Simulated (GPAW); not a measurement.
# GaN (F-43m) in GPAW: a series of runs

Runs on GaN. Level: PBEsol. Tasks: relaxation of cell and atoms.

Everything below comes from runs of GPAW 26.7.0. Logs are shortened: lines on timing, memory, paths and dates and some standing lists are left out, and cuts for length are marked. The log counts tension as positive stress, the text compression.

## Step 1: The crystal as given

The structure is cubic, space group F-43m (No. 216). Conventional cell: a = 4.507 Å, b = 4.507 Å, c = 4.507 Å, α = 90.00°, β = 90.00°, γ = 90.00°. Ga (site symmetry -43m) has 4 N at 1.95 Å as nearest neighbours. N (site symmetry -43m) is surrounded by 4 Ga at 1.95 Å.

The cell is a database's computed one.

## Step 2: Relaxation of cell and atoms, PBEsol

run.py

```python
from ase import Atoms
from ase.filters import FrechetCellFilter
from ase.io import write
from ase.optimize import BFGS
from gpaw import GPAW, PW, setup_paths

setup_paths.insert(0, '.')

atoms = Atoms(['Ga', 'N'],
              cell=[[0.0, 2.2535006075, 2.2535006075],
                    [2.2535006075, 0.0, 2.2535006075],
                    [2.2535006075, 2.2535006075, 0.0]],
              scaled_positions=[[0.0, 0.0, 0.0],
                                [0.25, 0.25, 0.25]],
              pbc=True)

calc = GPAW(mode=PW(800),
            xc='PBEsol',
            kpts={'size': (10, 10, 10), 'gamma': True},
            occupations={'name': 'fermi-dirac', 'width': 0.05},
            nbands=11,
            convergence={'density': 1e-05, 'forces': 0.0001},
            maxiter=150,
            txt='gpaw.txt')
atoms.calc = calc
opt = BFGS(FrechetCellFilter(atoms), trajectory='relax.traj', logfile='-')
done = opt.run(fmax=0.02, steps=60)
calc.write('gs.gpw')
write('result.traj', atoms)
print('Converged:', done)
print('Cell:', atoms.cell.cellpar().round(4))
print('Volume:', round(atoms.get_volume(), 4))
print(atoms.get_scaled_positions().round(5))
```

Potentials or basis: PAW data sets generated in the run's folder for this functional, pw.

On the command line:

```
gpaw-setup -f PBEsol Ga N
OMP_NUM_THREADS=1 python run.py
```

gpaw.txt:

```text
__  _  _
 | _ |_)|_||  |
 |__||  | ||/\| - 26.7.0

Input parameters:
  mode=PW(ecut=800.0),
  convergence={'density': 1e-05, 'forces': 0.0001},
  kpts=MonkhorstPack(size=(10, 10, 10), gamma=True),
  maxiter=150,
  nbands=11,
  occupations=Occupations(name='fermi-dirac', width=0.05),
  xc=XC(name='PBEsol')

Diagonalizing LCAO Hamiltonian
Converting LCAO to pw mode

           N
       Ga

Atoms  # Å, Bohr magnetons
|   | symbol |        x |        y |        z |    initial magnetic moments |
|---|--------|----------|----------|----------|-----------------------------|
| 0 |     Ga | 0.000000 | 0.000000 | 0.000000 | ( 0.0000,  0.0000,  0.0000) |
| 1 |      N | 1.126750 | 1.126750 | 1.126750 | ( 0.0000,  0.0000,  0.0000) |

Unit cell  # Å
| periodic |        x |        y |        z |  lengths |    angles |
|----------|----------|----------|----------|----------|-----------|
|      yes | 0.000000 | 2.253501 | 2.253501 | 3.186931 | 60.000000 |
|      yes | 2.253501 | 0.000000 | 2.253501 | 3.186931 | 60.000000 |
|      yes | 2.253501 | 2.253501 | 0.000000 | 3.186931 | 60.000000 |

Number of symmetries: 24
Symmetry operations  # r_c * U_cc + t_c -> r_c
|    | kind |            matrix            |
|----|------|------------------------------|
|  0 |  E   |  1, 0, 0,  0, 1, 0,  0, 0, 1 |
|  1 |  σ   |  1, 0, 0,  0, 0, 1,  0, 1, 0 |
|  2 |  σ   |  1, 0,-1,  0, 1,-1,  0, 0,-1 |
|  3 |  C3  |  1, 0,-1,  0, 0,-1,  0, 1,-1 |
|  4 |  C3  |  1,-1, 0,  0,-1, 1,  0,-1, 0 |
|  5 |  σ   |  1,-1, 0,  0,-1, 0,  0,-1, 1 |
|  6 |  σ   |  0, 1, 0,  1, 0, 0,  0, 0, 1 |
|  7 |  C3  |  0, 1, 0,  0, 0, 1,  1, 0, 0 |
|  8 |  C2  |  0, 1,-1,  1, 0,-1,  0, 0,-1 |
|  9 |  S4  |  0, 1,-1,  0, 0,-1,  1, 0,-1 |
| 10 |  C3  |  0, 0, 1,  1, 0, 0,  0, 1, 0 |
| 11 |  σ   |  0, 0, 1,  0, 1, 0,  1, 0, 0 |
| 12 |  S4  |  0, 0,-1,  1, 0,-1,  0, 1,-1 |
| 13 |  C3  |  0, 0,-1,  0, 1,-1,  1, 0,-1 |
[... 195 lines left out ...]
Stress tensor  # eV/Ang^3
|         x |         y |         z |
|-----------|-----------|-----------|
| -0.041809 | -0.000000 | -0.000000 |
| -0.000000 | -0.041809 | -0.000000 |
| -0.000000 | -0.000000 | -0.041809 |

Forces  # eV/Ang
|        x |        y |       z |
|----------|----------|---------|
| -0.00000 | -0.00000 | 0.00000 |  # Ga   0
|  0.00000 | -0.00000 | 0.00000 |  # N    1

Interpolating wave functions to new cell

           N
       Ga

Atoms  # Å, Bohr magnetons
|   | symbol |         x |         y |        z |    initial magnetic moments |
|---|--------|-----------|-----------|----------|-----------------------------|
| 0 |     Ga | -0.000000 | -0.000000 | 0.000000 | ( 0.0000,  0.0000,  0.0000) |
| 1 |      N |  1.130608 |  1.130608 | 1.130608 | ( 0.0000,  0.0000,  0.0000) |

Unit cell  # Å
| periodic |        x |        y |        z |  lengths |    angles |
|----------|----------|----------|----------|----------|-----------|
|      yes | 0.000000 | 2.261215 | 2.261215 | 3.197841 | 60.000000 |
|      yes | 2.261215 | 0.000000 | 2.261215 | 3.197841 | 60.000000 |
|      yes | 2.261215 | 2.261215 | 0.000000 | 3.197841 | 60.000000 |

Number of symmetries: 24
Symmetry operations  # r_c * U_cc + t_c -> r_c
|    | kind |            matrix            |
|----|------|------------------------------|
|  0 |  E   |  1, 0, 0,  0, 1, 0,  0, 0, 1 |
|  1 |  σ   |  1, 0, 0,  0, 0, 1,  0, 1, 0 |
|  2 |  σ   |  1, 0,-1,  0, 1,-1,  0, 0,-1 |
|  3 |  C3  |  1, 0,-1,  0, 0,-1,  0, 1,-1 |
|  4 |  C3  |  1,-1, 0,  0,-1, 1,  0,-1, 0 |
|  5 |  σ   |  1,-1, 0,  0,-1, 0,  0,-1, 1 |
|  6 |  σ   |  0, 1, 0,  1, 0, 0,  0, 0, 1 |
|  7 |  C3  |  0, 1, 0,  0, 0, 1,  1, 0, 0 |
|  8 |  C2  |  0, 1,-1,  1, 0,-1,  0, 0,-1 |
|  9 |  S4  |  0, 1,-1,  0, 0,-1,  1, 0,-1 |
| 10 |  C3  |  0, 0, 1,  1, 0, 0,  0, 1, 0 |
| 11 |  σ   |  0, 0, 1,  0, 1, 0,  1, 0, 0 |
| 12 |  S4  |  0, 0,-1,  1, 0,-1,  0, 1,-1 |
| 13 |  C3  |  0, 0,-1,  0, 1,-1,  1, 0,-1 |
[... 194 lines left out ...]
Stress tensor  # eV/Ang^3
|         x |         y |         z |
|-----------|-----------|-----------|
| -0.027337 | -0.000000 | -0.000000 |
| -0.000000 | -0.027337 |  0.000000 |
| -0.000000 |  0.000000 | -0.027337 |

Forces  # eV/Ang
|       x |        y |       z |
|---------|----------|---------|
| 0.00000 |  0.00000 | 0.00000 |  # Ga   0
| 0.00000 | -0.00000 | 0.00000 |  # N    1

Interpolating wave functions to new cell

           N
       Ga

Atoms  # Å, Bohr magnetons
|   | symbol |        x |        y |        z |    initial magnetic moments |
|---|--------|----------|----------|----------|-----------------------------|
| 0 |     Ga | 0.000000 | 0.000000 | 0.000000 | ( 0.0000,  0.0000,  0.0000) |
| 1 |      N | 1.138153 | 1.138153 | 1.138153 | ( 0.0000,  0.0000,  0.0000) |

Unit cell  # Å
| periodic |         x |         y |        z |  lengths |    angles |
|----------|-----------|-----------|----------|----------|-----------|
|      yes | -0.000000 |  2.276306 | 2.276306 | 3.219183 | 60.000000 |
|      yes |  2.276306 | -0.000000 | 2.276306 | 3.219183 | 60.000000 |
|      yes |  2.276306 |  2.276306 | 0.000000 | 3.219183 | 60.000000 |

Number of symmetries: 24
Symmetry operations  # r_c * U_cc + t_c -> r_c
|    | kind |            matrix            |
|----|------|------------------------------|
|  0 |  E   |  1, 0, 0,  0, 1, 0,  0, 0, 1 |
|  1 |  σ   |  1, 0, 0,  0, 0, 1,  0, 1, 0 |
|  2 |  σ   |  1, 0,-1,  0, 1,-1,  0, 0,-1 |
|  3 |  C3  |  1, 0,-1,  0, 0,-1,  0, 1,-1 |
|  4 |  C3  |  1,-1, 0,  0,-1, 1,  0,-1, 0 |
|  5 |  σ   |  1,-1, 0,  0,-1, 0,  0,-1, 1 |
|  6 |  σ   |  0, 1, 0,  1, 0, 0,  0, 0, 1 |
|  7 |  C3  |  0, 1, 0,  0, 0, 1,  1, 0, 0 |
|  8 |  C2  |  0, 1,-1,  1, 0,-1,  0, 0,-1 |
|  9 |  S4  |  0, 1,-1,  0, 0,-1,  1, 0,-1 |
| 10 |  C3  |  0, 0, 1,  1, 0, 0,  0, 1, 0 |
| 11 |  σ   |  0, 0, 1,  0, 1, 0,  1, 0, 0 |
| 12 |  S4  |  0, 0,-1,  1, 0,-1,  0, 1,-1 |
| 13 |  C3  |  0, 0,-1,  0, 1,-1,  1, 0,-1 |
[... 194 lines left out ...]
Stress tensor  # eV/Ang^3
|         x |         y |         z |
|-----------|-----------|-----------|
| -0.001011 |  0.000000 |  0.000000 |
|  0.000000 | -0.001011 | -0.000000 |
|  0.000000 | -0.000000 | -0.001011 |

Forces  # eV/Ang
|        x |        y |        z |
|----------|----------|----------|
| -0.00000 | -0.00000 | -0.00000 |  # Ga   0
| -0.00000 | -0.00000 | -0.00000 |  # N    1

# Writing to gs.gpw (mode='')
```

stdout:

```text
Step          Energy          fmax
BFGS:    0      -13.017665        0.478456
BFGS:    1      -13.026768        0.316067
BFGS:    2      -13.034963        0.011924
Converged: True
Cell: [ 3.2192  3.2192  3.2192 60.     60.     60.    ]
Volume: 23.5897
[[0.   0.   0.  ]
 [0.25 0.25 0.25]]
```

Wall time 92 s (1 thread of Intel Xeon at 2.50GHz (Skylake/Cascade Lake), shared host); peak memory 0.17 GiB.

Results:

| Item | Value |
| --- | --- |
| Free energy | -13.0350 eV |
| Relaxed volume | 11.79 Å³/atom |
| Relaxed cell | a = 3.219 Å, b = 3.219 Å, c = 3.219 Å, α = 60.00°, β = 60.00°, γ = 60.00° |
| Space group after relaxing (to 0.05 Å) | F-43m (No. 216) |
| Energy gained by relaxing | 8.6 meV/atom |
| Ionic steps | 3 |
| Pressure after relaxing | 0.2 GPa |
| Band gap on the k mesh | 1.59 eV, direct |

Step by step:
```tsv
step	energy change (eV)	largest force (eV/Å)	pressure (GPa)	volume (Å³)
1	0.0000	0.0000	6.70	22.89
2	-0.0091	0.0000	4.38	23.12
3	-0.0173	0.0000	0.16	23.59
```

Final structure:
```
Ga N
1.0
     0.00000    2.27631    2.27631
     2.27631    0.00000    2.27631
     2.27631    2.27631    0.00000
Ga N
1 1
Direct
  0.00000 0.00000 0.00000
  0.25000 0.25000 0.25000
```

Caveat: the data sets keep Ga 3d, Li 1s and Be 1s frozen, and some such compounds lay over 1.5 % in volume off other programs; the real-space grid changes only in steps as the cell moves.

## Step 3: Relaxation of cell and atoms, PBEsol, target pressure 2 GPa, at which the enthalpy is minimised

run.py, as its differences from that of step 2:

```diff
@@ -4,2 +4,3 @@
 from ase.optimize import BFGS
+from ase.units import GPa
 from gpaw import GPAW, PW, setup_paths
@@ -25,3 +26,3 @@
 atoms.calc = calc
-opt = BFGS(FrechetCellFilter(atoms), trajectory='relax.traj', logfile='-')
+opt = BFGS(FrechetCellFilter(atoms, scalar_pressure=2 * GPa), trajectory='relax.traj', logfile='-')
 done = opt.run(fmax=0.02, steps=60)
```

Potentials or basis: PAW data sets generated in the run's folder for this functional, pw.

On the command line:

```
gpaw-setup -f PBEsol Ga N
OMP_NUM_THREADS=1 python run.py
```

gpaw.txt:

```text
__  _  _
 | _ |_)|_||  |
 |__||  | ||/\| - 26.7.0

Input parameters:
  mode=PW(ecut=800.0),
  convergence={'density': 1e-05, 'forces': 0.0001},
  kpts=MonkhorstPack(size=(10, 10, 10), gamma=True),
  maxiter=150,
  nbands=11,
  occupations=Occupations(name='fermi-dirac', width=0.05),
  xc=XC(name='PBEsol')

Diagonalizing LCAO Hamiltonian
Converting LCAO to pw mode

           N
       Ga

Atoms  # Å, Bohr magnetons
|   | symbol |        x |        y |        z |    initial magnetic moments |
|---|--------|----------|----------|----------|-----------------------------|
| 0 |     Ga | 0.000000 | 0.000000 | 0.000000 | ( 0.0000,  0.0000,  0.0000) |
| 1 |      N | 1.126750 | 1.126750 | 1.126750 | ( 0.0000,  0.0000,  0.0000) |

Unit cell  # Å
| periodic |        x |        y |        z |  lengths |    angles |
|----------|----------|----------|----------|----------|-----------|
|      yes | 0.000000 | 2.253501 | 2.253501 | 3.186931 | 60.000000 |
|      yes | 2.253501 | 0.000000 | 2.253501 | 3.186931 | 60.000000 |
|      yes | 2.253501 | 2.253501 | 0.000000 | 3.186931 | 60.000000 |

Number of symmetries: 24
Symmetry operations  # r_c * U_cc + t_c -> r_c
|    | kind |            matrix            |
|----|------|------------------------------|
|  0 |  E   |  1, 0, 0,  0, 1, 0,  0, 0, 1 |
|  1 |  σ   |  1, 0, 0,  0, 0, 1,  0, 1, 0 |
|  2 |  σ   |  1, 0,-1,  0, 1,-1,  0, 0,-1 |
|  3 |  C3  |  1, 0,-1,  0, 0,-1,  0, 1,-1 |
|  4 |  C3  |  1,-1, 0,  0,-1, 1,  0,-1, 0 |
[... 247 lines left out ...]
|  8 |  C2  |  0, 1,-1,  1, 0,-1,  0, 0,-1 |
[... 199 lines left out ...]
Stress tensor  # eV/Ang^3
|         x |         y |         z |
|-----------|-----------|-----------|
| -0.031574 |  0.000000 |  0.000000 |
|  0.000000 | -0.031574 |  0.000000 |
|  0.000000 |  0.000000 | -0.031574 |

Forces  # eV/Ang
|       x |        y |        z |
|---------|----------|----------|
| 0.00000 | -0.00000 | -0.00000 |  # Ga   0
| 0.00000 |  0.00000 |  0.00000 |  # N    1

Interpolating wave functions to new cell

           N
       Ga

Atoms  # Å, Bohr magnetons
|   | symbol |        x |        y |         z |    initial magnetic moments |
|---|--------|----------|----------|-----------|-----------------------------|
| 0 |     Ga | 0.000000 | 0.000000 | -0.000000 | ( 0.0000,  0.0000,  0.0000) |
| 1 |      N | 1.134623 | 1.134623 |  1.134623 | ( 0.0000,  0.0000,  0.0000) |

Unit cell  # Å
| periodic |         x |        y |         z |  lengths |    angles |
|----------|-----------|----------|-----------|----------|-----------|
|      yes | -0.000000 | 2.269245 |  2.269245 | 3.209197 | 60.000000 |
|      yes |  2.269245 | 0.000000 |  2.269245 | 3.209197 | 60.000000 |
|      yes |  2.269245 | 2.269245 | -0.000000 | 3.209197 | 60.000000 |

Number of symmetries: 24
Symmetry operations  # r_c * U_cc + t_c -> r_c
|    | kind |            matrix            |
|----|------|------------------------------|
|  0 |  E   |  1, 0, 0,  0, 1, 0,  0, 0, 1 |
|  1 |  σ   |  1, 0, 0,  0, 0, 1,  0, 1, 0 |
|  2 |  σ   |  1, 0,-1,  0, 1,-1,  0, 0,-1 |
|  3 |  C3  |  1, 0,-1,  0, 0,-1,  0, 1,-1 |
|  4 |  C3  |  1,-1, 0,  0,-1, 1,  0,-1, 0 |
|  5 |  σ   |  1,-1, 0,  0,-1, 0,  0,-1, 1 |
|  6 |  σ   |  0, 1, 0,  1, 0, 0,  0, 0, 1 |
|  7 |  C3  |  0, 1, 0,  0, 0, 1,  1, 0, 0 |
|  8 |  C2  |  0, 1,-1,  1, 0,-1,  0, 0,-1 |
[... 199 lines left out ...]
Stress tensor  # eV/Ang^3
|         x |         y |         z |
|-----------|-----------|-----------|
| -0.013003 | -0.000000 |  0.000000 |
| -0.000000 | -0.013003 |  0.000000 |
|  0.000000 |  0.000000 | -0.013003 |

Forces  # eV/Ang
|       x |        y |        z |
|---------|----------|----------|
| 0.00000 |  0.00000 | -0.00000 |  # Ga   0
| 0.00000 | -0.00000 |  0.00000 |  # N    1

# Writing to gs.gpw (mode='')
```

It took 79 s on 1 thread of Intel Xeon at 2.50GHz (Skylake/Cascade Lake), shared host; peak memory 0.17 GiB.

What came out:

- Free energy: -13.0326 eV
- Relaxed volume: 11.69 Å³/atom
- Relaxed cell: a = 3.209 Å, b = 3.209 Å, c = 3.209 Å, α = 60.00°, β = 60.00°, γ = 60.00°
- Space group after relaxing (to 0.05 Å): F-43m (No. 216)
- Energy change on relaxing (the enthalpy is what falls): -7.5 meV/atom
- Ionic steps: 3
- Pressure after relaxing: 2.1 GPa
- Band gap on the k mesh: 1.65 eV, direct

Step by step:
```
step  energy change (eV)  largest force (eV/Å)  pressure (GPa)  volume (Å³)
   1              0.0000                0.0000            6.70        22.89
   2             -0.0067                0.0000            5.06        23.05
   3             -0.0149                0.0000            2.08        23.37
```

Final structure:
```xyz
2
Lattice="0.0000 2.2692 2.2692 2.2692 0.0000 2.2692 2.2692 2.2692 0.0000" Properties=species:S:1:pos:R:3 pbc="T T T"
Ga    0.0000    0.0000    0.0000
N     1.1346    1.1346    1.1346
```

Caveat: the data sets keep Ga 3d, Li 1s and Be 1s frozen, and some such compounds lay over 1.5 % in volume off other programs; the real-space grid changes only in steps as the cell moves.

(Part 1 of 3 ends here.)
